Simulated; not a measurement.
## TiSe2 under changes of volume

One of the cells (21.671 Å³/atom); the others are scaled copies at fixed shape and fractional positions:

```
Se Ti
1.0
     3.53600    0.00000    0.00000
    -1.76800    3.06227    0.00000
     0.00000    0.00000    6.00400
Se Ti
2 1
Direct
  0.66667 0.33333 0.74480
  0.33333 0.66667 0.25520
  0.00000 0.00000 0.00000
```

| Property | Result |
| --- | --- |
| Program | unnamed code |
| Functional | PBEsol |
| Potentials or basis | all-electron LAPW, scalar-relativistic |
| Cutoff | 270 eV (chosen from the basis error) |
| Basis error allowed | 0.001 eV/atom |
| k mesh | 9 × 9 × 5 |
| Occupations | fermi-dirac, width 0.05 eV |
| Spin | no spin polarisation |

```tsv
volume (Å³/atom)	energy over the lowest point (meV/atom)	pressure (GPa)	largest force (eV/Å)
20.371	6.46	3.2	0.563
20.804	0.60	1.2	0.327
21.237	0.00	-0.7	0.108
21.671	4.12	-2.3	0.096
22.104	12.52	-3.8	0.286
22.538	24.73	-5.2	0.463
22.971	?	?	?
```

Problem. What does the run at 22.971 Å³/atom give?

Solution. Energy over the lowest point 40.37 meV/atom; pressure -6.4 GPa; largest force 0.627 eV/Å.

Worked out: A Birch-Murnaghan fit of order 3 (a polynomial in V^(-2/3)) to the other rows has its minimum at 21.07 Å³/atom with B0 = V·E''(V) = 89 GPa and B' = 4.2 at fixed shape and positions, which overstates the stiffness. It gives 40.36 meV/atom at 22.971 Å³/atom, against the run's 40.37, and -dE/dV = -6.4 GPa, against -6.4.

Energies are extrapolated to zero smearing.

Caveats: this functional lacks dispersion, which binds the layers, so the pressure and a relaxed spacing across them are unreliable.

Cost: 7 timed runs behind this (PBEsol single point; inputs of 3 atoms) took 16 to 17 s of wall time each (median 16 s), on 2 threads of Arm Neoverse V2. Launch command: `dft run input.yaml --threads 2 --pin off --max-ram 8192MiB --backend cpu --events-out ev --progress --plain --runs-dir out`. The hosts were shared with other jobs. The program was a development build.
